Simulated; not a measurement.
The system is TiOs.

```
CELL_PARAMETERS angstrom
3.08000 0.00000 0.00000
0.00000 3.08000 0.00000
0.00000 0.00000 3.08000
ATOMIC_POSITIONS crystal
Os 0.00000 0.00000 0.00000
Ti 0.50000 0.50000 0.50000
```

| Property | Result |
| --- | --- |
| Program | unnamed code |
| Task | single point |
| Functional | PBEsol |
| Potentials or basis | built-in PAW |
| Cutoff | 420 eV (not typed: the program's choice for these potentials) |
| k mesh | 9 × 9 × 9 |
| Occupations | fermi-dirac, width 0.05 eV |
| Spin | no spin polarisation |

On this cell: pressure -4.4 GPa; largest force zero by symmetry; band gap on the k mesh none (metal or under the smearing width).

The same run follows on a disturbed copy (atoms moved at random, drawn with an rms of 0.05 Å):

```xyz
2
Lattice="3.0800 0.0000 0.0000 0.0000 3.0800 0.0000 0.0000 0.0000 3.0800" Properties=species:S:1:pos:R:3 pbc="T T T"
Os    0.0424    0.0309    0.0104
Ti    1.4700    1.5813    1.5009
```

Task: What does the disturbed cell give?

Result: The energy (extrapolated to zero smearing) moves by +26.0 meV/atom; pressure -3.1 GPa; largest force 0.851 eV/Å; band gap on the k mesh none (metal or under the smearing width).

Forces on the atoms (eV/Å):
```
Os  -0.774  0.073 -0.346
Ti   0.774 -0.073  0.346
```

Stress tensor (GPa, compression positive):
```
-3.45 -0.10  0.47
-0.10 -2.80 -0.05
 0.47 -0.05 -2.93
```

Caveats: the PAW data sets come from PBE, with cores solved anew for the run's functional, which leaves a small shift of forces and pressure.

Cost: of two timed runs behind this (PBEsol single point; inputs of 2 atoms), the shorter took 0.74 s of wall time and the longer 8.8 s, on 2 threads of Intel Xeon Platinum 8375C (Ice Lake). Launch command: `dft run input.yaml --threads 2 --pin off --max-ram 5632MiB --backend cpu --events-out ev --progress --plain --runs-dir out`. The hosts were shared, and the program was a development build.
